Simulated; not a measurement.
## GeSe$_{2}$: a faulty run and its cure

Someone meant to compute GeSe$_{2}$ with PBE, plane waves and PAW and wrote this input.

```yaml
crystal:
  lattice:
    - [-5.6093047236, 5.6093047236, 9.0435790405]
    - [5.6093047236, -5.6093047236, 9.0435790405]
    - [5.6093047236, 5.6093047236, -9.0435790405]
  atoms:
    - { symbol: Ge, position: [0.75, 0.25, 0.5] }
    - { symbol: Ge, position: [0.0, 0.0, 0.0] }
    - { symbol: Se, position: [0.63704322, 0.625, 0.51204322] }
    - { symbol: Se, position: [0.375, 0.88704322, 0.01204322] }
    - { symbol: Se, position: [0.875, 0.36295678, 0.98795678] }
    - { symbol: Se, position: [0.11295678, 0.125, 0.48795678] }
basis:
  ecutwfc: 420
kpoints:
  mp_grid: { grid: [4, 4, 4] }
hamiltonian:
  xc: pbe
scf:
  occupations: { method: gaussian, width: 0.1 }
  max_iter: 56
output:
  forces: true
  stress: true
  eigenvalues: true
```

Command:

```bash
dft run input.yaml --threads 1 --pin off --max-ram 2560MiB --backend cpu --events-out ev --progress --plain --runs-dir out
```

From the log (HF is the Harris–Foulkes energy, dr2 the density residual in eV):

```text
Pseudopotential: Ge, paw, valence charge 14, recommended cutoff 420 eV (normal)
Pseudopotential: Se, paw, valence charge 16, recommended cutoff 420 eV (normal)
Crystal: 6 atoms, lattice volume = 1138.200 Å³
Basis set: ecut = 420 eV, 22143 PW (Γ), exchange–correlation on 162×162×162 points (8 copies of the dense FFT grid, shifted against one another)
Bands: 56, of which v1, the nominal top of the filled ones, is band 46 counted from 1 (45 counted from 0)
Symmetry: 8 space group operations
Space group: I-42d (ITA 122), of the structure as read, at distance tolerance 1.0e-4 Å
k-points: 13 of 64 (time reversal used)
Initial density: superposition of atomic densities, corrected by the library's trained network
SCF iter   1: HF=-30449.515630 eV  Δρ=1.29e-2  dr2=8.04e0
SCF iter   2: HF=-30462.770193 eV  Δρ=6.08e-2  dr2=1.82e2  recentre
SCF iter   3: HF=-30448.945619 eV  Δρ=5.27e-3  dr2=1.88e0
SCF iter   4: HF=-30448.857908 eV  Δρ=2.45e-3  dr2=3.84e-1
   ...
SCF iter  13: HF=-30448.841575 eV  Δρ=4.51e-6  dr2=5.64e-7
SCF iter  14: HF=-30448.841575 eV  Δρ=3.23e-6  dr2=1.63e-7
SCF iter  15: F=-30448.841575 eV  HF=-30448.841575 eV  Δρ=7.13e-7  dr2=1.29e-8
SCF 1 converged in 15 iterations: F = -30448.841575 eV  dr2 = 1.29e-8
SCF converged after 15 iterations
Free energy (F): -30448.841575 eV
E sigma→0 (E₀):  -30448.684321 eV
Entropy (-TS):   -0.314508 eV (-52.418 meV/atom)
Fermi energy:    -4.155035 eV
--- Forces (eV/Å), atoms counted from 1 ---
  atom   1  Ge     0.00000000    -0.00000000    -0.00000000
  atom   2  Ge     0.00000000     0.00000000    -0.00000000
  atom   3  Se    -0.00000000     0.64381188    -0.00000000
  atom   4  Se     0.64381188    -0.00000000    -0.00000000
  atom   5  Se    -0.64381188     0.00000000    -0.00000000
  atom   6  Se    -0.00000000    -0.64381188     0.00000000
--- Stress (GPa, compression-positive) ---
       -1.032023      -0.000000       0.000000
       -0.000000      -1.032023      -0.000000
        0.000000      -0.000000      -0.700079
  P = ⅓ Tr σ = -0.9214 GPa (-9.214 kbar)
```

Task: Which fault does the input hold?
A. Starting moments far too small
B. Lattice vectors in bohr read as angstrom
C. Starting moments without spin polarisation
D. No spin polarisation on a magnet
E. A relaxation cut at too few steps

Result: B. Every length is 1.89 times too long, so the atoms are nearly free. The cure is the vectors in angstrom.

Fix (which also takes the mesh and smearing and iteration limit of the reference run):

```diff
 crystal:
   lattice:
-    - [-5.6093047236, 5.6093047236, 9.0435790405]
-    - [5.6093047236, -5.6093047236, 9.0435790405]
-    - [5.6093047236, 5.6093047236, -9.0435790405]
+    - [-2.9683150457, 2.9683150457, 4.7856540259]
+    - [2.9683150457, -2.9683150457, 4.7856540259]
+    - [2.9683150457, 2.9683150457, -4.7856540259]
 kpoints:
-  mp_grid: { grid: [4, 4, 4] }
+  mp_grid: { grid: [6, 6, 6] }
 scf:
-  occupations: { method: gaussian, width: 0.1 }
-  max_iter: 56
+  occupations: { method: gaussian, width: 0.02 }
```

With the mended input the run converges and gives a pressure of 2.07 GPa, a gap on the mesh of 1.66 eV. The faulty run's energy lay 3.18 eV per atom higher.

The mended run took 29 s on 1 thread of Arm Neoverse V2, on a shared host, peak memory 0.5 GiB.

This form isn't the usual stable structure of the compound.